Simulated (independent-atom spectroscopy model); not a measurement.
Simulated without chemical shifts from Dirac-Slater cross sections, dipole angular factors and TPP-2M paths; analyser transmission is flat. The TPP-2M gap parameter is set to 0, which shortens the paths if the solid is an insulator. Listed are full shells bound by more than 14 eV, with kinetic energy above 150 eV and area above 1 % of the strongest (a doublet is listed only if both partners pass the cuts on binding and kinetic energy, and then whole if its stronger partner passes 1 %); Auger lines and the 2s levels of N, O and F are left out, and shallow levels are bands in real solids. Conditions: photon energy 1253.6 eV, 54.7° between source and analyser; density 5.306 g/cm³.

Q: Every element of the compound shows at least one peak. Which elements are present, and in what ratio?

| binding energy (eV) | relative intensity |
| --- | --- |
| 16.8 | 3.2 |
| 19.3 | 1.6 |
| 34.3 | 1.6 |
| 102.5 | 28.0 |
| 105.3 | 19.3 |
| 188.0 | 7.3 |
| 196.0 | 17.7 |
| 205.8 | 8.3 |
| 274.7 | 6.8 |
| 284.2 | 13.8 |
| 836.0 | 100.0 |
| 853.0 | 66.9 |

In this model the signal per atom, relative to the largest, is 1.00 for the peak at 836.0, 0.0366 for the peak at 188.0, 0.0692 for the peak at 284.2.

A: LaB₂C₂. Assignments: 16.8 La 5p3/2, 19.3 La 5p1/2, 34.3 La 5s, 102.5 La 4d5/2, 105.3 La 4d3/2, 188.0 B 1s, 196.0 La 4p3/2, 205.8 La 4p1/2, 274.7 La 4s, 284.2 C 1s, 836.0 La 3d5/2, 853.0 La 3d3/2. Intensity over signal per atom gives La 100.0/1.00 ≈ 100, B 7.3/0.0366 ≈ 200, C 13.8/0.0692 ≈ 200, in the ratio 1 : 2 : 2.
